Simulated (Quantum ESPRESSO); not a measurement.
The system is SbAs.

```
Sb As
1.0
     2.03271    1.17359    3.71659
    -2.03271    1.17359    3.71659
     0.00000   -2.34718    3.71659
Sb As
1 1
Cartesian
  0.0000 0.0000 8.5954
  0.0000 0.0000 2.5544
```

The cell is a database's computed one.

- Program: Quantum ESPRESSO 7.5
- Task: phonons
- Functional: PBEsol
- Potentials or basis: GBRV 1.5 PBEsol
- Cutoff: 612 eV
- Density cutoff: 4898 eV
- k mesh: 8 × 8 × 8
- Occupations: cold, width 0.2 eV
- Spin: no spin polarisation
- Mixing beta: 0.5
- Most SCF iterations: 120
- SCF threshold: 4e-10 Ry

The cell and the atoms were relaxed first, to 25.04 Å³/atom (a = 4.222 Å, b = 4.222 Å, c = 4.222 Å, α = 57.43°, β = 57.43°, γ = 57.43°), and the response was taken there.

Q: What is the highest optical frequency at the zone centre?

A: 174 cm⁻¹, a mode of symmetry A1 (IR and Raman).

Optical modes at Γ, degenerate ones joined:
| cm⁻¹ | components | symmetry | active in |
| --- | --- | --- | --- |
| 122 | 2 | E | IR and Raman |
| 174 | 1 | A1 | IR and Raman |

Caveat: the layers were relaxed without a dispersion term, so their spacing and the soft interlayer modes are unreliable.

The PBEsol phonon run behind this needed 18 min of wall time on one thread of Arm Neoverse V1. The host was shared with other jobs, which can slow a run.
